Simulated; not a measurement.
# Two states of VF2

```yaml
crystal:
  lattice:
    - [4.80148, 0.00000, 3.23397]
    - [0.00000, 4.80148, 0.00000]
    - [4.80148, 0.00000, -3.23397]
  atoms:
    - { symbol: F, position: [0.15250, 0.30500, 0.15250] }
    - { symbol: F, position: [0.65250, 0.30500, 0.65250] }
    - { symbol: F, position: [0.34750, 0.80500, 0.84750] }
    - { symbol: F, position: [0.84750, 0.80500, 0.34750] }
    - { symbol: F, position: [0.34750, 0.69500, 0.34750] }
    - { symbol: F, position: [0.84750, 0.69500, 0.84750] }
    - { symbol: F, position: [0.15250, 0.19500, 0.65250] }
    - { symbol: F, position: [0.65250, 0.19500, 0.15250] }
    - { symbol: V, position: [0.00000, 0.00000, 0.00000] }
    - { symbol: V, position: [0.50000, 0.00000, 0.50000] }
    - { symbol: V, position: [0.00000, 0.50000, 0.50000] }
    - { symbol: V, position: [0.50000, 0.50000, 0.00000] }
```

Single point with r2SCAN. Cutoff 500 eV, PAW datasets, 4×4×4 Γ-centred k mesh, fermi-dirac filling (width 0.0748 eV).

State A: V9 up, V10 down, V11 up, V12 down (collinear spin). State B: V9 up, V10 up, V11 up, V12 up (collinear spin).

Problem. Which state is lower, and how do they differ?

Solution. State A is lower by 2.6 meV an atom at zero smearing.

```
state  free energy (meV/atom)  largest moment in a small sphere (μB)  net moment (μB/cell)  gap on mesh (eV)  pressure (GPa)  largest force (eV/Å)
    A                     0.0                                   2.26                  0.00              2.08            -0.5                  0.01
    B                     2.6                                   2.27                 12.00              1.47            -0.3                  0.06
```

Origin: a database entry at a rescaled volume.

Run times: of two timed runs behind this (inputs of 12 atoms), the shorter took 67 s of wall time and the longer 1.7 min, on 2 threads (processor not recorded). The program was a development build.
